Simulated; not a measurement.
Two states of VPbO3

```
Pb V O
1.0
     3.79803    3.79803    0.00000
     0.00000    3.79803    4.68686
     3.79803    0.00000    4.68686
Pb V O
2 2 6
Direct
  0.00000 0.00000 0.00000
  0.50000 0.50000 0.50000
  0.21630 0.28370 0.28370
  0.71630 0.78370 0.78370
  0.39490 0.10510 0.10510
  0.89490 0.60510 0.60510
  0.40425 0.59575 0.09575
  0.90425 0.09575 0.59575
  0.40425 0.09575 0.59575
  0.90425 0.59575 0.09575
```

Single point with PBE, with U_eff = 4.1 eV on V d (all-electron-ortho-atomic projectors). Cutoff 420 eV, PAW datasets, 5×5×5 Γ-centred k mesh, cold filling (width 0.092 eV).

State A: V3 down, V4 up (collinear spin). State B: V3 up, V4 up (collinear spin).

Question: Which state is lower, and how do they differ?

Answer: State A is lower by 2.7 meV an atom at zero smearing.

```
state  free energy (meV/atom)  largest moment in a small sphere (μB)  net moment (μB/cell)  gap on mesh (eV)  pressure (GPa)  largest force (eV/Å)
    A                     0.0                                   0.74                  0.00              2.19             4.7                  0.56
    B                     2.7                                   0.75                  2.00              1.73             4.8                  0.62
```

Origin: a database entry at a rescaled volume. Caveats: no spin-orbit coupling, which can shift this gap by tenths of an eV; an odd or shifted mesh can miss the band edges, so this level's true gap may be smaller.

Time and hardware: of two timed runs behind this (inputs of 10 atoms), the shorter took 73 s of wall time and the longer 2.3 min, on 2 threads (processor not recorded). The program was a development build.
